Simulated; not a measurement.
Space group Pm-3m (No. 221). a = 4.736 Å, b = 4.736 Å, c = 4.736 Å, α = 90.00°, β = 90.00°, γ = 90.00°
```tsv
atom	site	symmetry	x	y	z
Ca	3c	4/mm.m	0.5000	0.5000	0.0000
Ge	1a	m-3m	0.0000	0.0000	0.0000
O	1b	m-3m	0.5000	0.5000	0.5000
```

Equation of state of this Ca3GeO structure (not necessarily the ground state), with shape and atoms relaxed at each volume where symmetry leaves them free. Computed with DFT PBE, scalar-relativistic, plane waves, PAW.

Plane waves to 420 eV, a k mesh through Γ of 8×8×8 on the computed 5-atom cell and Gaussian smearing (0.10 eV); no spin polarisation.

```csv
V (Å³/atom),E − E(largest V) (meV/atom),P (GPa),gap on mesh (eV)
18.693,36.84,9.71,0.00
19.331,4.41,6.67,0.00
19.968,-16.85,4.09,0.00
20.605,-28.62,1.89,0.00
21.243,-32.28,0.01,0.00
21.880,-29.04,-1.60,0.03
22.517,-19.90,-2.97,0.06
23.367,0.00,-4.49,0.10
```

Question: Fit a third-order Birch–Murnaghan equation to E(V).

Answer: V0 = 21.25 Å³/atom, B0 = 58 GPa, B0' = 4.3.

Cost: 8 of the runs behind this (inputs of 5 atoms) took 5.2 to 61 s of wall time each (median 6.2 s), on one thread of Intel Xeon at 2.5 GHz (Skylake/Cascade Lake), where recorded. Some hosts were shared with other jobs. The program was a development build.
